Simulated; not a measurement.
Here is a calculation.

File input.yaml:

```yaml
crystal:
  lattice:
    - [1.61412879, -2.3070255, 0.0]
    - [1.61412879, 2.3070255, 0.0]
    - [0.0, 0.0, 4.52139841]
  atoms:
    - { symbol: W, position: [0.5, 0.5, 0.5] }
    - { symbol: Ta, position: [0.0, 0.0, 0.0] }
hamiltonian:
  xc: pbesol
  pseudopotentials: { kind: paw }
kpoints:
  mp_grid: { grid: [10, 10, 6] }
scf:
  occupations: { method: fermi_dirac, width: 0.05 }
output:
  forces: true
  stress: true
  eigenvalues: true
```

Potentials or basis: built-in PAW.

Command:

```bash
$ dft run input.yaml --threads 2 --pin off --max-ram 5632MiB --backend cpu --events-out ev --progress --plain --runs-dir out
```

What does it give for the band gap on the k mesh?

None (metal or under the smearing width).

Predict the pressure.

-5.0 GPa.

Stress tensor (GPa, compression positive):
```
-4.61  0.00  0.00
 0.00 -5.56  0.00
 0.00  0.00 -4.80
```

Caveat: the PAW data sets come from PBE, with cores solved anew for the run's functional, which leaves a small shift of forces and pressure. Spin-orbit coupling is left out, which matters for the levels of Ta, W.
